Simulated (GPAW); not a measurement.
## HfB2: relaxation of cell and atoms with PBEsol+D3(BJ)+ATM

The system is HfB2.

```xyz
3
Lattice="3.1400 0.0000 0.0000 -1.5700 2.7193 0.0000 0.0000 0.0000 3.4800" Properties=species:S:1:pos:R:3 pbc="T T T"
Hf    0.0000    0.0000    0.0000
B     1.5700    0.9064    1.7400
B     0.0000    1.8129    1.7400
```

```json
{
 "Program": "GPAW 26.7.0",
 "Task": "relaxation of cell and atoms",
 "Functional": "PBEsol",
 "Dispersion": "D3(BJ)+ATM",
 "Potentials or basis": "PAW data sets generated in the run's folder for this functional",
 "Cutoff": "800 eV",
 "Basis": "pw",
 "k mesh": "7 × 7 × 6",
 "Occupations": "fermi-dirac, width 0.05 eV",
 "Spin": "no spin polarisation",
 "Maxiter": "150",
 "Optimizer": "BFGS",
 "Fmax": "0.02 eV/Å",
 "Max steps": "60",
 "Convergence": "density=1e-05 forces=0.0001"
}
```

* Relaxed volume: 9.60 Å³/atom
* Relaxed cell: a = 3.114 Å, b = 3.114 Å, c = 3.430 Å, α = 90.00°, β = 90.00°, γ = 120.00°
* Space group after relaxing (to 0.05 Å): P6/mmm (No. 191)
* Energy gained by relaxing: 8.0 meV/atom
* Ionic steps: 6
* Pressure after relaxing: -0.2 GPa
* Band gap on the k mesh: none (metal or under the smearing width)
* Dispersion energy per atom: -0.324 eV

Stress tensor (GPa, compression positive):
```
-0.14  0.00  0.00
 0.00 -0.14  0.00
 0.00  0.00 -0.30
```

Step by step:
| step | energy change (eV) | largest force (eV/Å) | pressure (GPa) | volume (Å³) |
| --- | --- | --- | --- | --- |
| 1 | 0.0000 | 0.0000 | -8.16 | 29.71 |
| 2 | -0.0095 | 0.0000 | -6.38 | 29.50 |
| 3 | -0.0234 | 0.0000 | 0.28 | 28.76 |
| 4 | -0.0235 | 0.0000 | 0.07 | 28.78 |
| 5 | -0.0238 | 0.0000 | -0.24 | 28.81 |
| 6 | -0.0239 | 0.0000 | -0.19 | 28.80 |

Final structure:
```xyz
3
Lattice="3.1137 0.0000 0.0000 -1.5569 2.6966 0.0000 0.0000 0.0000 3.4304" Properties=species:S:1:pos:R:3 pbc="T T T"
Hf    0.0000    0.0000    0.0000
B     1.5569    0.8989    1.7152
B     0.0000    1.7977    1.7152
```

Levels at points of the mesh, in eV from the Fermi level:
```tsv
k point	band 7	band 8	band 9	band 10	band 11	band 12
(0.00, 0.00, 0.00)	-2.82	-2.82	-2.50	4.32	4.32	5.05
(0.00, 0.00, 0.50)	-1.00	-1.00	0.43	0.43	1.18	1.18
```

Wall time 99 s on 1 thread of Arm Neoverse V1, on a shared host, peak memory 0.24 GiB.

Caveat: the real-space grid changes only in steps as the cell moves; pairwise dispersion overbinds metals, which lowers pressure and volume. The run has no spin-orbit coupling, so splittings on Hf are missing.
